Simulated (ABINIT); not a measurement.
The system is CaCl2 (Hydrophilite).

```xyz
6
Lattice="6.2400 0.0000 0.0000 0.0000 6.4300 0.0000 0.0000 0.0000 4.2000" Properties=species:S:1:pos:R:3 pbc="T T T"
Ca    3.1200    3.2150    2.1000
Ca    0.0000    0.0000    0.0000
Cl    1.4040    5.3047    2.1000
Cl    4.8360    1.1252    2.1000
Cl    4.5240    4.3403    0.0000
Cl    1.7160    2.0897    0.0000
```

| Quantity | Value |
| --- | --- |
| Program | ABINIT 10.8.3 (patched build) |
| Task | relaxation of cell and atoms |
| Functional | PBEsol |
| Potentials or basis | JTH PAW PBE v2.0 |
| Cutoff | 680 eV |
| k mesh | 3 × 2 × 4 |
| Occupations | fermi-dirac, width 0.05 eV |
| Spin | no spin polarisation |

At the start: pressure -0.9 GPa; volume 28.09 Å³/atom.

Question: Where does the relaxation end?

Answer: Over 19 steps the energy falls by 4.7 meV/atom and the volume is 27.36 Å³/atom (-2.6 %); space group Pnnm (No. 58, to 0.05 Å).

The path:
```tsv
step	energy change (eV)	largest force (eV/Å)	pressure (GPa)	volume (Å³)
1	0.0000	0.1891	-0.92	168.52
2	-0.0046	0.1770	-0.82	168.04
3	0.8661	1.6759	8.22	148.66
4	-0.0204	0.1117	-0.33	165.91
5	-0.0214	0.0945	-0.35	166.07
6	-0.0251	0.0270	-0.26	165.95
7	-0.0261	0.0090	-0.10	165.37
8	-0.0264	0.0132	-0.02	164.99
9	-0.0266	0.0137	0.04	164.63
10	-0.0266	0.0253	0.10	163.98
11	-0.0275	0.0307	0.07	163.98
12	-0.0275	0.0314	0.13	163.59
13	-0.0277	0.0302	0.10	163.74
14	-0.0281	0.0147	0.07	163.92
15	-0.0283	0.0151	-0.01	164.20
16	-0.0283	0.0143	-0.01	164.25
17	-0.0284	0.0011	0.00	164.21
18	-0.0284	0.0005	0.00	164.20
19	-0.0284	0.0016	0.00	164.19
```

Final structure:
```xyz
6
Lattice="6.2052 0.0000 0.0000 0.0000 6.4002 0.0000 0.0000 0.0000 4.1341" Properties=species:S:1:pos:R:3 pbc="T T T"
Ca    3.1026    3.2001    2.0671
Ca    0.0000    0.0000    0.0000
Cl    1.4022    5.3304    2.0671
Cl    4.8029    1.0698    2.0671
Cl    4.5048    4.2700    0.0000
Cl    1.7004    2.1303    0.0000
```

Caveat: the k mesh is coarse (spacing up to 0.49 Å⁻¹), so the values aren't converged; the PAW data sets were made with another functional, which shifts forces and pressure a little.

Run time: the PBEsol cell relaxation behind this (6 atoms in its input) needed 9.4 min of wall time on 4 MPI ranks of Arm Neoverse V2. The command was `mpirun --bind-to none -np 4 abinit run.abi > log 2>&1`. The host was shared with other jobs.
